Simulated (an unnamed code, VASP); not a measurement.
## Mg3Si in VASP and in the unnamed code

INCAR

```
  PREC = Accurate
  ENCUT = 520
  EDIFF = 1E-7
  ISMEAR = -1
  SIGMA = 0.05
  LREAL = False
  LASPH = True
  NELM = 60
  ALGO = Normal
  ISIF = 2
  LWAVE = False
  LCHARG = False
  GGA = PS
  NBANDS = 13
```

The input KPOINTS:

```
regular mesh
0
Gamma
  9 6 5
```

POSCAR

```
Mg3Si
1.0
    3.1272510000      0.0000000000      0.0000000000
    0.0000000000      4.9351920000      0.0000000000
    0.0000000000      0.0000000000      5.1963370000
Si Mg
1 3
Direct
    0.5035710000     -0.0086240000      0.1565440000
    0.5006690000      0.5024860000      0.8293300000
   -0.0016810000      0.5037700000      0.3265720000
    0.0066000000     -0.0028630000      0.6745470000
```

File input.yaml:

```yaml
crystal:
  lattice:
    - [3.127251, 0.0, 0.0]
    - [0.0, 4.935192, 0.0]
    - [0.0, 0.0, 5.196337]
  atoms:
    - { symbol: Si, position: [0.503571, -0.008624, 0.156544] }
    - { symbol: Mg, position: [0.500669, 0.502486, 0.82933] }
    - { symbol: Mg, position: [-0.001681, 0.50377, 0.326572] }
    - { symbol: Mg, position: [0.0066, -0.002863, 0.674547] }
hamiltonian:
  xc: pbesol
  pseudopotentials: { kind: paw }
kpoints:
  mp_grid: { grid: [9, 6, 5] }
scf:
  occupations: { method: fermi_dirac, width: 0.05 }
output:
  forces: true
  stress: true
  eigenvalues: true
```

Change from the starting cell: atoms moved at random, drawn with an rms of 0.05 Å.

Alike in both runs: task single point; functional PBEsol; k mesh 9 × 6 × 5; occupations fermi-dirac, width 0.05 eV; no spin polarisation.

|  | VASP | unnamed code |
| --- | --- | --- |
| version | VASP 6.6.1 | unnamed code |
| potentials or method | VASP PAW PBE potentials, release 64 (Si, Mg) | unnamed-code PAW |
| plane-wave cutoff (eV) | 520 | 420 |
| valence electrons in the cell | 10 | 34 |

```tsv
	VASP	unnamed code	unnamed code less VASP
gap on the k mesh at the Fermi level (eV)	none	none	-
pressure (GPa)	-1.1	-1.0	+0.04
largest component of the traceless stress (GPa)	0.51	0.50	-0.003
rms of the force components (eV/Å)	0.114	0.113	-0.0005
```

Atom by atom the forces differ by 0.001 eV/Å (rms over components). A gap of «none» marks a metal or a gap that the smearing closes. The functional is the same, so the differences come from potentials, cutoffs and numerics. The two sets of potentials don't hold the same shells in valence.

Caveats: the PAW data sets were made with another functional, which shifts forces and pressure a little (VASP); the PAW data sets come from PBE, with cores solved anew for the run's functional, which leaves a small shift of forces and pressure (unnamed code).

Cost of the runs:

- unnamed code: 9.7 s of wall time on 1 thread of an Intel Xeon at 2.3 GHz, started by `dft run input.yaml --threads 1 --pin off --max-ram 3584MiB --backend cpu --events-out ev --progress --plain --runs-dir out`.

Each time is that of a single run on a host shared with other jobs, which can slow it. A time includes anything else that the run computed. The unnamed code was a development build.
